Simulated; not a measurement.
NaLaMgWO6: 17O NMR of the central transition

Cell: a structure deposited in the COD, taken as it stands.

Space group C2/m (No. 12); a = 7.8074, b = 7.8158, c = 7.8977 Å, β = 90.14°.

```csv
site,Wyckoff,site symmetry,x,y,z
Na,4h,2,0.5000,0.7430,0.5000
La,4g,2,0.5000,0.7494,0.0000
Mg,4i,m,0.7480,0.0000,0.7450
W,4i,m,0.2489,0.0000,0.7331
O9,4i,m,0.7010,0.0000,0.4920
O11,4i,m,0.7860,0.0000,0.9980
O13,4i,m,0.4960,0.0000,0.7900
O15,4i,m,0.0050,0.0000,0.7060
O17,8j,1,0.2500,0.7590,0.7670
```

One atom of each set is listed; the run and its k-mesh use a cell of 20 atoms with edges of 5.52, 5.52, 7.90 Å.

The numbers come from a DFT calculation (PBE, plane waves and PAW, scalar-relativistic, 420 eV cutoff, Γ-centred 4×4×3 k-points, Fermi–Dirac smearing 0.02 eV).

17O has I = 5/2 and Q = -25.58 mb (Pyykkö 2018); at 14.1 T its Larmor frequency is ν₀ = 81.4 MHz. Only the quadrupole interaction is simulated: positions count from each site's isotropic chemical shift, and J coupling is left out, as are shift anisotropy and dipolar coupling, which fast spinning averages.

Task: Give C_Q, η, the quadrupolar product P_Q = |C_Q|(1 + η²/3)^½, the second-order isotropic shift and the breadth of the pattern (fast magic-angle spinning) for each O site.

Result: 

| site | first shell | C_Q (MHz) | η | P_Q (MHz) | δ_QIS (ppm) | breadth (kHz) |
| --- | --- | --- | --- | --- | --- | --- |
| O9 | 1 W at 1.82 Å, 1 Mg at 2.03 Å, angle 157°; also 4 Na at 2.55–3.01 Å | 0.628 | 0.89 | 0.706 | -0.451 | 0.0821 |
| O11 | 1 Mg at 2.02 Å, 1 W at 2.14 Å, angle 164°; also 4 La at 2.57–2.97 Å | 0.988 | 0.92 | 1.12 | -1.13 | 0.205 |
| O13 | 1 W at 1.98 Å, 1 Mg at 2.00 Å, angle 157°; also 2 La at 2.57 Å, 2 Na at 3.05 Å | -0.735 | 0.89 | 0.827 | -0.620 | 0.113 |
| O15 | 1 W at 1.92 Å, 1 Mg at 2.03 Å, angle 165°; also 2 Na at 2.50 Å, 2 La at 3.03 Å | -0.667 | 0.16 | 0.670 | -0.407 | 0.0742 |
| O17 | 1 W at 1.90 Å, 1 Mg at 2.03 Å, angle 167°; also 2 La at 2.68–2.69 Å, 2 Na at 2.87–2.88 Å | 0.819 | 0.65 | 0.875 | -0.694 | 0.130 |

δ_QIS = −(ν_Q²/30ν₀²)[I(I+1) − 3/4](1 + η²/3) × 10⁶ ppm with ν_Q = 3|C_Q|/[2I(2I−1)]; it falls as 1/B₀² in ppm, and the breadth as 1/B₀ in kHz.

The largest force is 1.2 eV/Å, so the atoms aren't at the calculated equilibrium and relaxing them would move these values. Without spin–orbit coupling the gradients at and beside W can be off by some per cent, at some sites by more.

Timing: the run behind this (20 atoms in its input) needed 14 s of wall time on one thread of AMD EPYC 9R45 (Zen 5). The command was `dft run input.yaml --threads 1 --pin off --max-ram 3072MiB --backend cpu --events-out ev --progress --plain --runs-dir out`. The host was shared, so the time is rough. The program was a development build.
